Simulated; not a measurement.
# What moves the field gradients of Cs₃HSe₂O₈?

Cell of run 1: a computed structure from the Materials Project (it need not be an observed phase).

```yaml
crystal:
  lattice:
    - [5.56704, -3.26388, 0.00000]
    - [5.56704, 3.26388, 0.00000]
    - [-3.24416, 0.00000, 8.04193]
  atoms:
    - { symbol: Cs, position: [0.99921, 0.99921, 0.99550] }
    - { symbol: Cs, position: [0.80261, 0.80261, 0.39237] }
    - { symbol: Cs, position: [0.19826, 0.19826, 0.61137] }
    - { symbol: H, position: [0.48051, 0.48051, 0.00250] }
    - { symbol: Se, position: [0.57269, 0.57269, 0.76833] }
    - { symbol: Se, position: [0.42895, 0.42895, 0.23803] }
    - { symbol: O, position: [0.60292, 0.60292, 0.97737] }
    - { symbol: O, position: [0.39003, 0.39003, 0.02044] }
    - { symbol: O, position: [0.30243, 0.72672, 0.30724] }
    - { symbol: O, position: [0.72672, 0.30243, 0.30724] }
    - { symbol: O, position: [0.69743, 0.27458, 0.68935] }
    - { symbol: O, position: [0.27458, 0.69743, 0.68935] }
    - { symbol: O, position: [0.71180, 0.71180, 0.73808] }
    - { symbol: O, position: [0.28687, 0.28687, 0.25782] }
```

Atoms are numbered from 1 in the order listed; like atoms form one site, named after its first atom.

All runs are DFT with the program (plane waves and PAW, scalar-relativistic unless spin–orbit coupling is named, Γ-centred meshes, Fermi–Dirac smearing where given) in this cell.

Run 1: PBE, atoms as given; 420 eV, 4×4×3 k-points, smearing 0.02 eV.
Run 2: r2SCAN, atoms as given; 500 eV, 4×4×3 k-points, smearing 0.02 eV.
Run 3: PBE with spin–orbit coupling, atoms as given; 420 eV, 4×4×3 k-points, smearing 0.02 eV.

| run | Cs1 V_zz (η) | Se6 V_zz (η) | O9 V_zz (η) | O11 V_zz (η) | O14 V_zz (η) |
| --- | --- | --- | --- | --- | --- |
| 1 | 5.02 (0.87) | 8.24 (0.07) | 17.92 (0.01) | 17.51 (0.05) | 18.25 (0.04) |
| 2 | 5.38 (0.98) | 9.31 (0.08) | 18.62 (0.01) | 18.19 (0.04) | 18.92 (0.05) |
| 3 | ? | ? | ? | ? | ? |

V_zz in 10²¹ V/m²; 5 of the 12 sets of like atoms are followed.

(1) Estimate the row of run 3.

## Answers

(1) Cs1: 5.03 (0.87); Se6: 8.19 (0.07); O9: 17.93 (0.01); O11: 17.52 (0.05); O14: 18.26 (0.04). It lies nearest to run 1, from whose tensors on these sites it differs by 0.05 at most (largest principal value of the difference, on Se6). Taken one at a time, the functional (r2SCAN with its higher cutoff) moves the tensors on these sites by up to 1.08 (largest principal value of the change, on Se6), spin–orbit coupling by 0.05 (Se6).

In runs 1, 2, 3 the atoms aren't at the calculated equilibrium (largest force 0.33, 1.1, 0.33 eV/Å).

Of two of the runs behind this (inputs of 14 atoms), the shorter took 52 s of wall time and the longer 1.9 min, on one thread of Arm Neoverse V1. Launch command: `dft run input.yaml --threads 1 --pin off --max-ram 2560MiB --backend cpu --events-out ev --progress --plain --runs-dir out`. The hosts were shared with other jobs. The program was a development build.
